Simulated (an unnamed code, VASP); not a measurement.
This is a calculation of AgI for VASP 6.6.1.

File INCAR:

```
PREC     = Accurate       # precision mode
ENCUT    = 520            # plane-wave cutoff, eV
EDIFF    = 1E-6           # SCF threshold, eV
ISMEAR   = -1             # smearing method
SIGMA    = 0.05           # smearing width, eV
LREAL    = F              # projectors in reciprocal space
LASPH    = T              # aspherical terms in the spheres
NELM     = 100            # most SCF steps
ALGO     = Normal         # electronic algorithm
ISIF     = 2              # what is computed and relaxed
LWAVE    = F              # write WAVECAR
LCHARG   = F              # write CHGCAR
GGA      = PE             # functional
NBANDS   = 16             # bands
```

File KPOINTS:

```
Automatic mesh
0
Gamma
  8 8 8
```

POSCAR

```
AgI
1.0
    0.0000000000      3.1250901811      3.1250901811
    3.1250901811      0.0000000000      3.1250901811
    3.1250901811      3.1250901811      0.0000000000
I Ag
1 1
Direct
    0.5000000000      0.5000000000      0.5000000000
    0.0000000000      0.0000000000      0.0000000000
```

Potentials or basis: VASP PAW PBE potentials, release 64 (I, Ag).

Run with:

```sh
$ cat potpaw_PBE.64/I/POTCAR potpaw_PBE.64/Ag/POTCAR > POTCAR
$ mpirun -np 1 vasp_std > vasp.out
```

Task: Translate it to the unnamed code. Potentials there: all-electron LAPW, scalar-relativistic.

Result: As run (the cutoff follows the program's own potentials):

File input.yaml:

```yaml
crystal:
  lattice:
    - [0.0, 3.1250901811, 3.1250901811]
    - [3.1250901811, 0.0, 3.1250901811]
    - [3.1250901811, 3.1250901811, 0.0]
  atoms:
    - { symbol: I, position: [0.5, 0.5, 0.5] }
    - { symbol: Ag, position: [0.0, 0.0, 0.0] }
kpoints:
  mp_grid: { grid: [8, 8, 8] }
scf:
  occupations: { method: fermi_dirac, width: 0.05 }
hamiltonian:
  xc: pbe
  pseudopotentials: { kind: all_electron, lapw: { basis_error: 0.0005 } }
output:
  forces: true
  stress: true
  eigenvalues: true
```

Potentials or basis: all-electron LAPW, scalar-relativistic.

The run is started by

```console
$ dft run input.yaml --threads 1 --pin off --max-ram 2560MiB --backend cpu --events-out ev --progress --plain --runs-dir out
```

Both were run:

|  | VASP | unnamed code | unnamed code less VASP |
| --- | --- | --- | --- |
| gap on the k mesh at the Fermi level (eV) | 0.84 | 0.84 | -0.001 |
| least direct gap on the mesh (eV) | 2.13 | 2.13 | +0.002 |
| pressure (GPa) | -1.4 | -1.4 | +0.04 |

The unnamed code ran all-electron here, so the differences hold the error of VASP's frozen core and of both bases.

Caveats: spin-orbit coupling is left out, which moves the levels of the heavy elements. A k mesh can miss the band edges.

Time and hardware:

- unnamed code: 4.3 s of wall time on 1 thread of an AMD EPYC 9R45 (Zen 5), started by `dft run input.yaml --threads 1 --pin off --max-ram 2560MiB --backend cpu --events-out ev --progress --plain --runs-dir out`.

Each time is that of a single run on a shared host, so it is rough. A time includes anything else that the run computed. The unnamed code was a development build. These times show the scale of the cost.
